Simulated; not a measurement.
# WN2 (R-3m): how far a G0W0 gap depends on its settings

How well converged is a G0W0 gap of the known phase of WN2 (R-3m) with 3 atoms a cell?

Code: an electronic-structure code. G0W0, plane waves. Computed at 0 K without zero-point motion; spin polarisation is off.

2 further runs of the same task are left out: 2 that didn't finish.

### Step 1. The structure to begin with

The cell was relaxed beforehand with r2SCAN+rVV10.

Space group R-3m (No. 166), trigonal; a = 3.004 Å, c = 14.216 Å in the conventional setting, 12.35 Å³ an atom. W has 6 N at 2.02 Å; N has 3 W at 2.02 Å.

As a file:

```cif
data_structure
_symmetry_space_group_name_H-M 'R-3m:H'
_symmetry_Int_Tables_number 166
_cell_length_a 3.0043
_cell_length_b 3.0043
_cell_length_c 14.2161
_cell_angle_alpha 90.000
_cell_angle_beta 90.000
_cell_angle_gamma 120.000
_cell_volume 111.12
loop_
_atom_site_label
_atom_site_type_symbol
_atom_site_symmetry_multiplicity
_atom_site_Wyckoff_symbol
_atom_site_fract_x
_atom_site_fract_y
_atom_site_fract_z
_atom_site_occupancy
W1 W 3 a 0.00000 0.00000 0.00000 1
N1 N 6 c 0.00000 0.00000 0.26109 1
```

### Step 2. From HSE06, 120 empty bands, 150 eV

Input file input.yaml:

```yaml
crystal:
  lattice:
    - [1.5021475338, 0.867265283, 4.7386986538]
    - [-1.5021475338, 0.867265283, 4.7386986538]
    - [0.0, -1.734530566, 4.7386986537]
  atoms:
    - { symbol: W, position: [0.0, 0.0, 0.0] }
    - { symbol: "N", position: [0.2610900825, 0.2610900825, 0.2610900825] }
    - { symbol: "N", position: [0.7389099175, 0.7389099175, 0.7389099175] }
kpoints:
  mp_grid: { grid: [4, 4, 4] }
hamiltonian:
  xc: hse06
scf:
  occupations: { method: fixed }
gw:
  n_empty_bands: 120
  ecut_chi: 150
  qp_bands: [v1, c1]
  qp_kpoints: band_edges
  screening: { model: contour_deformation }
```

The run is started by

```sh
dft run input.yaml --threads 4 --pin off --max-ram 3686MiB --backend cpu --events-out ev --progress --plain --runs-dir out
```

What it wrote, shortened:

```text
Warning: RAYON_NUM_THREADS=4 ignored (pool sized by the plan → 4); use --threads N
[...]
Pseudopotentials: kind: paw
Pseudopotential: W, paw, valence charge 14, recommended cutoff 420 eV (normal), W.paw
Pseudopotential: N, paw, valence charge 5, recommended cutoff 420 eV (normal), N.paw
Functional definition: HSE06
[...]
davidson cushion auto → on  (no smearing: the cushion is to keep the highest requested band from converging to the state above it; pin scf.eigensolver.cushion to override)
Crystal: 3 atoms, lattice volume = 37.040 Å³
Basis set: ecut = 420 eV, 693 PW (Γ)
Bands: 16, of which v1, the nominal top of the filled ones, is band 12 counted from 1 (11 counted from 0)
Symmetry: 12 space group operations
Space group: R-3m (ITA 166), of the structure as read, at distance tolerance 3.3e-5 Å
k-points: 13 of 64
[...]
SCF iter   1: F=—  HF=-11152.258375 eV  |F-HF|=—  |Δ(HF+E_count)|=         —  Δρ=1.73e-2  dr2=1.89e-1  ethr=1.77e-3  ⟨swp⟩=5.4  Hψ=879  notcnv=0
[...]
SCF 1 stopped early in 6 iterations: F = -11152.219635 eV  dr2 = 1.30e-6
[...]
Frozen-core exchange: fock
[...]
SCF 2 stopped early in 7 iterations: F = -11152.527031 eV  dr2 = 9.72e-6
hybrid outer 1: dexx = +1.289e-2 eV, tail = 4.02e-5 eV
[...]
Frozen-core exchange: fock
[...]
SCF iter   5: F=-11152.526911 eV  HF=-11152.526911 eV  |F-HF|=2.39e-9  |Δ(HF+E_count)|=   7.16e-8  Δρ=2.45e-6  dr2=5.41e-9  ethr=2.85e-10  ⟨swp⟩=3.0  Hψ=577  notcnv=0
[...]
    ik  band        ε_KS         Σx   Σc(E_QP)       V_xc       Z   E_QP_lin       E_QP  E_QP is
     0    12     10.5717   -21.7643     2.6360   -19.5873  0.7177    11.0235    11.0308  root
     0    13     11.6336   -15.6503    -4.5265   -20.2318  0.7379    11.6887    11.6885  root
     1    12     10.5777   -20.7886     2.4559   -18.7968  0.7079    11.0343    11.0419  root
     1    13     13.2130   -15.0152    -4.3943   -19.4690  0.7078    13.2728    13.2726  root
     3    12     10.6969   -20.9633     2.4896   -18.9457  0.7094    11.1613    11.1689  root
     3    13     13.0727   -14.8823    -4.4157   -19.3571  0.7149    13.1319    13.1318  root
     6    12      9.9060   -20.6310     2.6978   -18.4023  0.6996    10.3661    10.3752  root
     6    13     12.4068   -14.5327    -4.0491   -18.6376  0.7258    12.4627    12.4625  root
     7    12     10.5211   -21.7380     2.6526   -19.5428  0.7169    10.9710    10.9784  root
     7    13     11.6492   -15.6647    -4.5396   -20.2588  0.7375    11.7039    11.7037  root
     8    12     10.3290   -20.7889     2.6190   -18.6377  0.7039    10.7884    10.7968  root
     8    13     12.6970   -14.2780    -4.3101   -18.6093  0.7463    12.7187    12.7182  root
    10    12     10.3402   -20.7372     2.6628   -18.5393  0.7042    10.7968    10.8051  root
    10    13     12.6267   -14.3452    -4.3344   -18.7065  0.7614    12.6525    12.6536  root
    12    12     10.4739   -21.7255     2.6781   -19.5035  0.7160    10.9225    10.9300  root
    12    13     11.6612   -15.6646    -4.5602   -20.2780  0.7373    11.7146    11.7144  root
```

Run time: 77 s. Hardware: 4 threads of Arm Neoverse N1, shared host; peak memory 0.67 GiB.

With 120 empty bands and 150 eV for the screening, the 4×4×4 mesh shows 0.94 eV for HSE06 and 0.52 eV for the quasiparticles (-0.42 eV). The renormalisation factors Z of the two edge bands lie between 0.70 and 0.76.

### Step 3. From HSE06, 15 empty bands, 60 eV

Changes to input.yaml since step 2:

```diff
@@ -16,4 +16,4 @@
 gw:
-  n_empty_bands: 120
-  ecut_chi: 150
+  n_empty_bands: 15
+  ecut_chi: 60
   qp_bands: [v1, c1]
```

The run is started by

```sh
dft run input.yaml --threads 4 --pin off --max-ram 3686MiB --backend cpu --events-out ev --progress --plain --runs-dir out
```

What it wrote, shortened:

```text
Warning: RAYON_NUM_THREADS=4 ignored (pool sized by the plan → 4); use --threads N
[...]
[... 4 set-up lines as earlier in the session ...]
[...]
davidson cushion auto → on  (no smearing: the cushion is to keep the highest requested band from converging to the state above it; pin scf.eigensolver.cushion to override)
Crystal: 3 atoms, lattice volume = 37.040 Å³
Basis set: ecut = 420 eV, 693 PW (Γ)
Bands: 16, of which v1, the nominal top of the filled ones, is band 12 counted from 1 (11 counted from 0)
[... 2 set-up lines as earlier in the session ...]
k-points: 13 of 64
[...]
     3    12     10.6969   -20.9633     3.3181   -18.9457  0.7185    11.9517    11.9973  root
     3    13     13.0727   -14.8823    -3.6381   -19.3571  0.7225    13.9598    13.9094  root
     6    12      9.9060   -20.6310     3.4735   -18.4023  0.7082    11.1008    11.1508  root
     6    13     12.4068   -14.5327    -3.3083   -18.6376  0.7336    13.2460    13.2034  root
     7    12     10.5211   -21.7380     3.5000   -19.5428  0.7246    11.7781    11.8258  root
     7    13     11.6492   -15.6647    -3.7450   -20.2588  0.7437    12.5565    12.4984  root
     8    12     10.3290   -20.7889     3.4198   -18.6377  0.7124    11.5486    11.5977  root
     8    13     12.6970   -14.2780    -3.5392   -18.6093  0.7510    13.5520    13.4891  root
    10    12     10.3402   -20.7372     3.4623   -18.5393  0.7126    11.5556    11.6047  root
    10    13     12.6267   -14.3452    -3.5619   -18.7065  0.7679    13.5032    13.4261  root
    12    12     10.4739   -21.7255     3.5213   -19.5035  0.7236    11.7252    11.7732  root
    12    13     11.6612   -15.6646    -3.7648   -20.2780  0.7435    12.5687    12.5098  root
```

Run time: 29 s. Hardware: 4 threads of Arm Neoverse N1, shared host; peak memory 0.67 GiB.

On its 4×4×4 mesh the gap goes from 0.94 eV (HSE06) to 0.48 eV, a shift of -0.46 eV, with 15 empty bands and a screening cutoff of 60 eV. The renormalisation factors Z of the two edge bands lie between 0.71 and 0.77.

### Step 4. From PBE, 150 empty bands, 100 eV

Changes to input.yaml since step 3:

```diff
@@ -12,3 +12,3 @@
 hamiltonian:
-  xc: hse06
+  xc: pbe
 scf:
@@ -16,4 +16,4 @@
 gw:
-  n_empty_bands: 15
-  ecut_chi: 60
+  n_empty_bands: 150
+  ecut_chi: 100
   qp_bands: [v1, c1]
```

The run is started by

```sh
dft run input.yaml --threads 4 --pin off --max-ram 3686MiB --backend cpu --events-out ev --progress --plain --runs-dir out
```

What it wrote, shortened:

```text
Warning: RAYON_NUM_THREADS=4 ignored (pool sized by the plan → 4); use --threads N
[...]
[... 3 set-up lines as earlier in the session ...]
Functional definition: PBE
[...]
Crystal: 3 atoms, lattice volume = 37.040 Å³
Basis set: ecut = 420 eV, 693 PW (Γ)
Bands: 16, of which v1, the nominal top of the filled ones, is band 12 counted from 1 (11 counted from 0)
[... 2 set-up lines as earlier in the session ...]
k-points: 13 of 64
[...]
SCF iter   1: F=—  HF=-11152.231886 eV  |F-HF|=—  |Δ(HF+E_count)|=         —  Δρ=1.26e-2  dr2=9.92e-2  ethr=1.77e-3  ⟨swp⟩=4.6  Hψ=1007  notcnv=0  defer=23
[...]
SCF iter   7: F=-11152.212022 eV  HF=-11152.212022 eV  |F-HF|=7.07e-9  |Δ(HF+E_count)|=   2.07e-9  Δρ=7.37e-6  dr2=1.79e-8  ethr=4.17e-10  ⟨swp⟩=4.5  Hψ=842  notcnv=0
[...]
WARN: gw: an energy or a z that is no number stands in 16 rows of the quasiparticle table, marked under doubts in gw_qp.tsv and in the gw_qp event; use neither such a row nor what is read from it
[...]
     3    13     12.7988   -15.1592        NaN   -19.8967     NaN        NaN        NaN  linearised_non_finite ?
     6    12     10.5424   -20.5936        NaN   -17.8293     NaN        NaN        NaN  linearised_non_finite ?
     6    13     12.2010   -14.8908        NaN   -19.1423     NaN        NaN        NaN  linearised_non_finite ?
     7    12     11.1441   -21.6124        NaN   -18.9912     NaN        NaN        NaN  linearised_non_finite ?
     7    13     11.5248   -16.0994        NaN   -20.8246     NaN        NaN        NaN  linearised_non_finite ?
     8    12     10.9335   -20.7916        NaN   -18.1509     NaN        NaN        NaN  linearised_non_finite ?
     8    13     12.4570   -14.6043        NaN   -19.1398     NaN        NaN        NaN  linearised_non_finite ?
    10    12     10.9449   -20.6995        NaN   -17.9941     NaN        NaN        NaN  linearised_non_finite ?
    10    13     12.3904   -14.6943        NaN   -19.2832     NaN        NaN        NaN  linearised_non_finite ?
    12    12     11.1042   -21.6315        NaN   -18.9380     NaN        NaN        NaN  linearised_non_finite ?
    12    13     11.5322   -16.0668        NaN   -20.8553     NaN        NaN        NaN  linearised_non_finite ?
```

Wall time 22 s (4 threads of Arm Neoverse N1, shared host); peak memory 0.42 GiB.

The quasiparticle solution at a band edge is in doubt, so no gap is taken from this run.

### Step 5. Results

```
start  potentials  frequencies  empty bands  cutoff (eV)   mesh  Kohn-Sham gap (eV)  G0W0 gap (eV)
HSE06         PAW         full          120          150  4×4×4                0.94           0.52
HSE06         PAW         full           15           60  4×4×4                0.94           0.48
```

Gaps are those on each run's own mesh. Runs that failed or were set aside have no row.

Over the runs in the table the G0W0 gap on the mesh spans 0.48 to 0.52 eV, and the shift from the starting levels -0.45 to -0.42 eV; where more than one setting differs between two runs, no single one explains their difference. G0W0 here is at a finite number of bands, screening cutoff and k mesh, not at the basis limit. Spin-orbit coupling is left out.
